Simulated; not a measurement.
**NbN**

Method: PBE with spin–orbit coupling; two-component spinors; PAW, 420 eV, 14×14×6 k-mesh, Gaussian smearing of 0.05 eV; PAW files: the program's generated set soft_2.

```
Nb N
1.0
     2.98306    0.00000    0.00000
    -1.49153    2.58340    0.00000
     0.00000    0.00000    5.56997
Nb N
2 2
Cartesian
  0.0000 1.7223 1.3925
  1.4915 0.8611 4.1775
  0.0000 0.0000 0.0000
  0.0000 0.0000 2.7850
```

The chain of runs began from a cell as deposited in COD, expanded in volume.

Magnetic state: non-magnetic, site spin moments none.

The run above is the reference. The same cell was run again with other input settings; several of them aren't fit for production, so the rows show the settings' effect and aren't properties of the material.

```tsv
keys changed	outcome	ΔE (meV/atom)	P (GPa)	gap on the mesh (eV)	cell moment (μB)	largest force component (eV/Å)	SCF iterations	rough core-seconds	new warnings
none (reference)	converged	0.0	0.0	metal	0.00	0.000	–	–	–
hamiltonian.xc: "pbe" → "r2scan"; hamiltonian.hubbard: {"sites": [{"species": "Nb", "l": "d", "u_eff": 3.0}], "double_counting": "fll"}	converged	–	0.3	metal	0.00	0.000	21	230	cutoff below recommended; filled band counts differ across k points
basis.ecutrho_ratio: 4 → 6; hamiltonian.xc: "pbe" → "lda"	converged	–	-14.5	metal	0.00	0.000	14	120	–
hamiltonian.hubbard: {"sites": [{"species": "Nb", "l": "d", "u_eff": 3.0}], "double_counting": "amf"}; kpoints.mp_grid.grid: [14, 14, 6] → [5, 5, 2]	converged	–	0.8	metal	0.19	0.000	16	18	filled band counts differ across k points
basis.ecutwfc: 420 → "29.4 Ry"; kpoints.mp_grid.grid: [14, 14, 6] → [11, 11, 5]; scf.occupations.width: 0.05 → null; scf.occupations.method: "gaussian" → "tetrahedron"	converged	2.3	0.1	metal	0.00	0.000	14	50	band table not solved further; cutoff below recommended; tetrahedron derivatives may miss energy slope
scf.occupations.width: 0.05 → null; scf.occupations.method: "gaussian" → "tetrahedron"; basis.xc_grid: 3	converged	-0.6	0.0	metal	0.00	0.000	15	110	band table not solved further; tetrahedron derivatives may miss energy slope
basis.ecutrho_ratio: 4 → 6	converged	0.0	0.0	metal	0.00	0.000	14	90	–
accuracy: "medium"	converged	0.0	0.0	metal	0.00	0.000	14	90	–
```

ΔE is the energy with the smearing extrapolated to zero. It is left out where the change alters the Hamiltonian or the spin treatment. The varied runs start from atomic densities (corrected by the program's trained start where that serves), with the default search for lower states unless a row changes it.

(1) What happens with these changes: hamiltonian.xc: "pbe" → "lda"?

(2) What happens with these changes: scf.mixing.preconditioner: "none"; hamiltonian.hubbard: {"sites": [{"species": "Nb", "l": "d", "u_eff": 5.0}], "double_counting": "fll"}; basis.ecutwfc: 420 → "14.7 Ry"?

Answers:

(1) outcome converged, P (GPa) -14.5, gap on the mesh (eV) metal, cell moment (μB) 0.00, largest force component (eV/Å) 0.000, SCF iterations 14, rough core-seconds 120.

(2) outcome converged, P (GPa) -4.7, gap on the mesh (eV) metal, cell moment (μB) 0.00, largest force component (eV/Å) 0.000, SCF iterations 22, rough core-seconds 80, new warnings cutoff below recommended; filled band counts differ across k points.

Of the reference: The starting moments died out; a magnetic state reached from other starts isn't excluded.

Hardware for the timed runs behind this: 4 threads of Arm Neoverse V2. The hosts were shared, and the program was a development build.
